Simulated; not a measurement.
**AlGaAs2: consecutive steps of a trajectory**

All numbers below come from DFT PBE, scalar-relativistic, plane waves, PAW. The runs took a 420 eV cutoff, a shifted (0.5, 0.5, 0.5 steps) 2×2×2 mesh and Fermi–Dirac smearing (0.02 eV). The mesh is coarse. No spin polarisation.

16 atoms, starting at 1.00 times the perfect crystal's volume (space group R3m, the cell as given, not relaxed at this level); Langevin thermostat at 200 K (friction 0.05 fs⁻¹), fixed cell; 45 steps of 1.5 fs. The run is short and not equilibrated.

Positions in Å, velocities in 0.01 Å/fs, forces in eV/Å; dE is the potential energy from the first frame shown.

```xyz
16
Lattice="-4.0113 2.3159 -6.5459 4.0113 2.3159 -6.5459 0.0000 -4.6319 -6.5459" Properties=species:S:1:pos:R:3:v100:R:3:forces:R:3 pbc="T T T" time_fs=45.00 dE_eV=0.0000 T_K=168
Al   -2.0462   -1.0617   -6.4625    0.1468   -0.0385    0.2163   -0.0118   -0.7770   -0.4658
Al    1.9787   -1.1666   -6.5564    0.3212   -0.3057    0.1660   -0.0403   -0.0193    0.2178
Al    0.1060    2.3114   -6.5360   -0.2195   -0.0126    0.0298   -0.3246    0.5199   -0.5249
Al    0.0067    0.0613    0.0823    0.1626   -0.6050    0.1857    0.1241   -0.3968   -0.6516
Ga   -2.0100   -1.1471  -16.4196    0.1394   -0.1582   -0.0023    0.1890   -0.1501    0.7653
Ga    2.0219   -1.1440  -16.4032   -0.1538   -0.0814    0.1237   -0.0965    0.0984    0.5327
Ga   -0.0604    2.3283  -16.3340   -0.2184   -0.0730    0.0968    0.4770    0.2249    0.0029
Ga    0.0191   -0.0298   -9.8304   -0.2046   -0.0363   -0.2063   -0.5647    0.0620    0.4637
As    1.9890    1.1934  -10.5999    0.1324   -0.0254    0.1869   -0.1595   -0.3008    0.0424
As   -2.0445    1.1677  -10.6078   -0.1326    0.0714   -0.1027    0.2942   -0.3315   -0.3685
As   -0.0012   -2.3666  -10.6861   -0.0532    0.0263    0.0008    0.1902    0.6035    0.3193
As    0.0254    0.0385  -17.1317   -0.0250   -0.0325    0.0533   -0.3035   -0.1735   -0.1625
As   -1.9659   -1.1811  -13.8765    0.0730   -0.0583    0.1982    0.0264    0.0808   -0.2542
As    2.0567   -1.0989  -13.9305   -0.1166    0.1798   -0.1706   -0.0183    0.2160    0.3301
As   -0.0023    2.3032  -13.9085   -0.2386   -0.1670    0.0195   -0.5229    0.6669    0.5063
As   -0.0734    0.0338   -7.2720   -0.1682   -0.0655    0.2512    0.7412   -0.3236   -0.7528
16
Lattice="-4.0113 2.3159 -6.5459 4.0113 2.3159 -6.5459 0.0000 -4.6319 -6.5459" Properties=species:S:1:pos:R:3:v100:R:3:forces:R:3 pbc="T T T" time_fs=46.50 dE_eV=0.0027 T_K=170
Al   -2.0428   -1.0636   -6.4595    0.3020   -0.2160    0.1941   -0.0695   -0.7677   -0.4867
Al    1.9824   -1.1715   -6.5533    0.1720   -0.3437    0.2459   -0.1077    0.0230    0.1949
Al    0.1025    2.3108   -6.5352   -0.2507   -0.0663    0.0849   -0.2736    0.5229   -0.5360
Al    0.0105    0.0515    0.0840    0.3400   -0.6916    0.0456    0.0610   -0.3196   -0.6897
Ga   -2.0084   -1.1496  -16.4195    0.0748   -0.1808    0.0229    0.1638   -0.1129    0.7720
Ga    2.0203   -1.1449  -16.4020   -0.0545   -0.0366    0.0388   -0.0822    0.1133    0.5235
Ga   -0.0637    2.3281  -16.3319   -0.2255    0.0366    0.1865    0.5097    0.2101   -0.0144
Ga    0.0170   -0.0307   -9.8335   -0.0812   -0.0857   -0.2013   -0.5609    0.0738    0.4966
As    1.9905    1.1927  -10.5975    0.0665   -0.0603    0.1401   -0.1992   -0.2971    0.0353
As   -2.0468    1.1696  -10.6092   -0.1792    0.1804   -0.0841    0.2950   -0.3735   -0.3380
As   -0.0019   -2.3663  -10.6862   -0.0339    0.0116   -0.0083    0.1970    0.5797    0.3353
As    0.0246    0.0375  -17.1320   -0.0883   -0.1065   -0.0889   -0.2971   -0.1648   -0.1471
As   -1.9643   -1.1819  -13.8736    0.1364   -0.0418    0.1930   -0.0034    0.0550   -0.2789
As    2.0555   -1.0968  -13.9329   -0.0492    0.0965   -0.1489    0.0193    0.1543    0.3872
As   -0.0059    2.3011  -13.9084   -0.2465   -0.1244   -0.0059   -0.4513    0.6325    0.5279
As   -0.0759    0.0329   -7.2688   -0.1536   -0.0534    0.1770    0.7992   -0.3289   -0.7821
16
Lattice="-4.0113 2.3159 -6.5459 4.0113 2.3159 -6.5459 0.0000 -4.6319 -6.5459" Properties=species:S:1:pos:R:3:v100:R:3:forces:R:3 pbc="T T T" time_fs=48.00 dE_eV=0.0070 T_K=193
Al   -2.0378   -1.0672   -6.4561    0.3665   -0.2678    0.2569   -0.1449   -0.7442   -0.5158
Al    1.9862   -1.1761   -6.5499    0.3382   -0.2666    0.2069   -0.1754    0.0671    0.1699
Al    0.0996    2.3094   -6.5346   -0.1334   -0.1153   -0.0078   -0.2254    0.5380   -0.5449
Al    0.0150    0.0407    0.0853    0.2533   -0.7542    0.1277   -0.0016   -0.2373   -0.7316
Ga   -2.0065   -1.1519  -16.4189    0.1757   -0.1228    0.0523    0.1305   -0.0778    0.7784
Ga    2.0193   -1.1466  -16.4021   -0.0733   -0.1949   -0.0569   -0.0808    0.1429    0.5256
Ga   -0.0664    2.3288  -16.3297   -0.1300    0.0591    0.1105    0.5398    0.1794   -0.0403
Ga    0.0162   -0.0315   -9.8360   -0.0185   -0.0236   -0.1338   -0.5718    0.0821    0.5236
As    1.9915    1.1920  -10.5952    0.0635   -0.0299    0.1635   -0.2251   -0.2975    0.0291
As   -2.0486    1.1720  -10.6109   -0.0589    0.1408   -0.1334    0.2979   -0.4191   -0.3019
As   -0.0025   -2.3658  -10.6865   -0.0539    0.0555   -0.0297    0.2078    0.5547    0.3515
As    0.0224    0.0354  -17.1336   -0.2061   -0.1714   -0.1273   -0.2714   -0.1398   -0.1172
As   -1.9625   -1.1818  -13.8704    0.1058    0.0565    0.2252   -0.0312    0.0194   -0.3027
As    2.0547   -1.0945  -13.9348   -0.0470    0.2142   -0.0947    0.0564    0.0816    0.4277
As   -0.0098    2.2985  -13.9088   -0.2719   -0.2220   -0.0374   -0.3631    0.5904    0.5556
As   -0.0782    0.0322   -7.2663   -0.1614   -0.0303    0.1563    0.8582   -0.3398   -0.8070
16
Lattice="-4.0113 2.3159 -6.5459 4.0113 2.3159 -6.5459 0.0000 -4.6319 -6.5459" Properties=species:S:1:pos:R:3:v100:R:3:forces:R:3 pbc="T T T" time_fs=49.50 dE_eV=0.0123 T_K=184
Al   -2.0333   -1.0727   -6.4533    0.2281   -0.4598    0.1101   -0.2108   -0.7037   -0.5334
Al    1.9904   -1.1803   -6.5461    0.2098   -0.2902    0.3070   -0.2455    0.1107    0.1392
Al    0.0964    2.3074   -6.5339   -0.2885   -0.1573    0.1038   -0.1746    0.5629   -0.5625
Al    0.0190    0.0299    0.0875    0.2871   -0.6803    0.1583   -0.0548   -0.1583   -0.7831
Ga   -2.0049   -1.1538  -16.4173    0.0382   -0.1240    0.1612    0.0953   -0.0525    0.7752
Ga    2.0178   -1.1486  -16.4032   -0.1272   -0.0651   -0.0799   -0.0649    0.1838    0.5378
Ga   -0.0686    2.3301  -16.3286   -0.1684    0.1160    0.0352    0.5664    0.1403   -0.0559
Ga    0.0155   -0.0317   -9.8379   -0.0744    0.0005   -0.1138   -0.5790    0.0853    0.5469
As    1.9922    1.1920  -10.5924    0.0310    0.0304    0.2050   -0.2477   -0.3065    0.0111
As   -2.0498    1.1732  -10.6128   -0.0954    0.0277   -0.1277    0.2974   -0.4434   -0.2587
As   -0.0029   -2.3642  -10.6877    0.0110    0.1567   -0.1324    0.2123    0.5209    0.3830
As    0.0203    0.0326  -17.1354   -0.0676   -0.1964   -0.1034   -0.2529   -0.1056   -0.0809
As   -1.9606   -1.1808  -13.8674    0.1455    0.0736    0.1792   -0.0636   -0.0257   -0.3204
As    2.0541   -1.0913  -13.9358   -0.0348    0.2053   -0.0392    0.0879   -0.0082    0.4522
As   -0.0138    2.2950  -13.9090   -0.2491   -0.2441    0.0015   -0.2752    0.5593    0.5733
As   -0.0807    0.0318   -7.2643   -0.1658   -0.0349    0.1055    0.9098   -0.3593   -0.8238
16
Lattice="-4.0113 2.3159 -6.5459 4.0113 2.3159 -6.5459 0.0000 -4.6319 -6.5459" Properties=species:S:1:pos:R:3:v100:R:3:forces:R:3 pbc="T T T" time_fs=51.00 dE_eV=0.0173 T_K=155
Al   -2.0299   -1.0796   -6.4514    0.2290   -0.4618    0.1506   -0.2648   -0.6493   -0.5411
Al    1.9929   -1.1847   -6.5416    0.1344   -0.2995    0.2898   -0.2956    0.1527    0.0949
Al    0.0930    2.3059   -6.5320   -0.1740   -0.0364    0.1405   -0.1241    0.5695   -0.6006
Al    0.0233    0.0211    0.0897    0.2756   -0.4979    0.1316   -0.1092   -0.1017   -0.8289
Ga   -2.0049   -1.1552  -16.4150   -0.0335   -0.0653    0.1422    0.0783   -0.0397    0.7597
Ga    2.0161   -1.1493  -16.4039   -0.0988   -0.0292   -0.0132   -0.0379    0.2158    0.5469
Ga   -0.0707    2.3315  -16.3289   -0.1037    0.0673   -0.0735    0.5849    0.0970   -0.0533
Ga    0.0142   -0.0317   -9.8394   -0.0988   -0.0102   -0.0854   -0.5741    0.0966    0.5653
As    1.9934    1.1932  -10.5895    0.1306    0.1207    0.1866   -0.2806   -0.3215   -0.0133
As   -2.0519    1.1728  -10.6151   -0.1923   -0.0856   -0.1688    0.3058   -0.4413   -0.2102
As   -0.0031   -2.3617  -10.6894   -0.0385    0.1776   -0.0904    0.2111    0.4842    0.4263
As    0.0197    0.0297  -17.1367   -0.0086   -0.1902   -0.0786   -0.2621   -0.0724   -0.0490
As   -1.9593   -1.1809  -13.8649    0.0197   -0.0893    0.1514   -0.0878   -0.0552   -0.3340
As    2.0534   -1.0882  -13.9370   -0.0642    0.2013   -0.1190    0.1138   -0.1006    0.4772
As   -0.0172    2.2916  -13.9095   -0.2119   -0.1998   -0.0610   -0.2054    0.5308    0.5875
As   -0.0830    0.0304   -7.2634   -0.1460   -0.1450    0.0181    0.9477   -0.3649   -0.8274
16
Lattice="-4.0113 2.3159 -6.5459 4.0113 2.3159 -6.5459 0.0000 -4.6319 -6.5459" Properties=species:S:1:pos:R:3:v100:R:3:forces:R:3 pbc="T T T" time_fs=52.50 dE_eV=0.0223 T_K=187
Al   -2.0269   -1.0874   -6.4492    0.1686   -0.5766    0.1331   -0.3144   -0.5851   -0.5557
Al    1.9953   -1.1892   -6.5366    0.1731   -0.2954    0.3745   -0.3390    0.1870    0.0323
Al    0.0898    2.3074   -6.5317   -0.2477    0.2302   -0.0960   -0.0845    0.5322   -0.6283
Al    0.0281    0.0139    0.0923    0.3655   -0.4601    0.2121   -0.1732   -0.0669   -0.8700
Ga   -2.0052   -1.1563  -16.4134   -0.0169   -0.0824    0.0788    0.0664   -0.0383    0.7395
Ga    2.0148   -1.1494  -16.4037   -0.0841    0.0171    0.0397   -0.0084    0.2420    0.5383
Ga   -0.0724    2.3329  -16.3301   -0.1319    0.1296   -0.0980    0.5990    0.0557   -0.0379
Ga    0.0129   -0.0322   -9.8411   -0.0744   -0.0517   -0.1503   -0.5647    0.1130    0.5875
As    1.9951    1.1947  -10.5870    0.0971    0.0813    0.1436   -0.3210   -0.3358   -0.0311
As   -2.0545    1.1711  -10.6184   -0.1581   -0.1408   -0.2703    0.3222   -0.4224   -0.1493
As   -0.0030   -2.3589  -10.6911    0.0430    0.2041   -0.1429    0.2074    0.4460    0.4540
As    0.0198    0.0274  -17.1373    0.0171   -0.1250    0.0020   -0.2784   -0.0467   -0.0238
As   -1.9594   -1.1827  -13.8633   -0.0271   -0.1461    0.0696   -0.1007   -0.0578   -0.3485
As    2.0523   -1.0855  -13.9395   -0.0820    0.1612   -0.2178    0.1489   -0.1842    0.5139
As   -0.0204    2.2886  -13.9102   -0.2102   -0.2060   -0.0390   -0.1424    0.5048    0.6023
As   -0.0853    0.0280   -7.2627   -0.1610   -0.1763    0.0719    0.9828   -0.3435   -0.8230
16
Lattice="-4.0113 2.3159 -6.5459 4.0113 2.3159 -6.5459 0.0000 -4.6319 -6.5459" Properties=species:S:1:pos:R:3:v100:R:3:forces:R:3 pbc="T T T" time_fs=54.00 dE_eV=0.0255 T_K=175
Al   -2.0253   -1.0968   -6.4487    0.0385   -0.6774   -0.0594   -0.3436   -0.5044   -0.5542
Al    1.9982   -1.1937   -6.5318    0.2221   -0.3089    0.2649   -0.3841    0.2240   -0.0366
Al    0.0856    2.3108   -6.5339   -0.3157    0.2292   -0.2015   -0.0383    0.4723   -0.6324
Al    0.0324    0.0072    0.0956    0.2047   -0.4263    0.2316   -0.2278   -0.0358   -0.9147
Ga   -2.0056   -1.1570  -16.4122   -0.0266   -0.0112    0.0813    0.0527   -0.0539    0.7165
Ga    2.0139   -1.1493  -16.4036   -0.0296   -0.0029   -0.0337    0.0220    0.2651    0.5219
Ga   -0.0746    2.3340  -16.3317   -0.1624    0.0113   -0.1152    0.6177    0.0198   -0.0212
Ga    0.0115   -0.0332   -9.8427   -0.1164   -0.0776   -0.0571   -0.5503    0.1296    0.6121
As    1.9966    1.1958  -10.5848    0.0966    0.0678    0.1524   -0.3620   -0.3449   -0.0575
As   -2.0563    1.1683  -10.6226   -0.0757   -0.2318   -0.2871    0.3292   -0.3928   -0.0773
As   -0.0020   -2.3560  -10.6934    0.0909    0.1814   -0.1575    0.1946    0.4076    0.4647
As    0.0193    0.0248  -17.1378   -0.0889   -0.2236   -0.0704   -0.2845   -0.0206    0.0066
As   -1.9595   -1.1846  -13.8621    0.0166   -0.1146    0.0786   -0.1271   -0.0515   -0.3658
As    2.0514   -1.0830  -13.9423   -0.0374    0.1724   -0.1533    0.1810   -0.2697    0.5418
As   -0.0230    2.2864  -13.9108   -0.1431   -0.0829   -0.0309   -0.0895    0.4777    0.6087
As   -0.0876    0.0256   -7.2621   -0.1408   -0.1414    0.0072    1.0101   -0.3223   -0.8126
```

Task: What is the next frame? The thermostat's random kicks make it one of many possible.

Result:
```xyz
16
Lattice="-4.0113 2.3159 -6.5459 4.0113 2.3159 -6.5459 0.0000 -4.6319 -6.5459" Properties=species:S:1:pos:R:3:v100:R:3:forces:R:3 pbc="T T T" time_fs=55.50 dE_eV=0.0290 T_K=191
Al   -2.0253   -1.1064   -6.4497   -0.0356   -0.6028   -0.0732   -0.3554   -0.4095   -0.5403
Al    2.0020   -1.1988   -6.5274    0.2734   -0.3761    0.3257   -0.4315    0.2623   -0.1046
Al    0.0808    2.3141   -6.5358   -0.3234    0.2039   -0.0442    0.0224    0.4142   -0.6372
Al    0.0356    0.0016    0.0984    0.2214   -0.3193    0.1352   -0.2701   -0.0080   -0.9487
Ga   -2.0063   -1.1574  -16.4112   -0.0704   -0.0360    0.0529    0.0360   -0.0807    0.6943
Ga    2.0136   -1.1501  -16.4043   -0.0058   -0.1080   -0.0515    0.0447    0.2928    0.5121
Ga   -0.0764    2.3337  -16.3338   -0.0776   -0.0533   -0.1552    0.6289   -0.0063   -0.0053
Ga    0.0104   -0.0341   -9.8430   -0.0345   -0.0396    0.0123   -0.5378    0.1491    0.6309
As    1.9977    1.1967  -10.5835    0.0500    0.0557    0.0227   -0.3936   -0.3629   -0.0849
As   -2.0579    1.1650  -10.6271   -0.1351   -0.2136   -0.3211    0.3351   -0.3591    0.0002
As   -0.0013   -2.3528  -10.6953    0.0095    0.2461   -0.1036    0.1834    0.3702    0.4747
As    0.0179    0.0212  -17.1382   -0.0877   -0.2570    0.0283   -0.2793    0.0051    0.0301
As   -1.9588   -1.1871  -13.8610    0.0694   -0.2199    0.0768   -0.1648   -0.0423   -0.3864
As    2.0511   -1.0794  -13.9446    0.0039    0.3084   -0.1514    0.1964   -0.3688    0.5547
As   -0.0259    2.2851  -13.9112   -0.2350   -0.1013   -0.0271   -0.0436    0.4530    0.6055
As   -0.0894    0.0233   -7.2617   -0.0970   -0.1625    0.0512    1.0290   -0.3091   -0.7950
```

Cost: 1 run of about 4.7 core-minutes (earlier runs that led there not counted), on Intel Xeon 6975P-C (Granite Rapids) (shared hosts).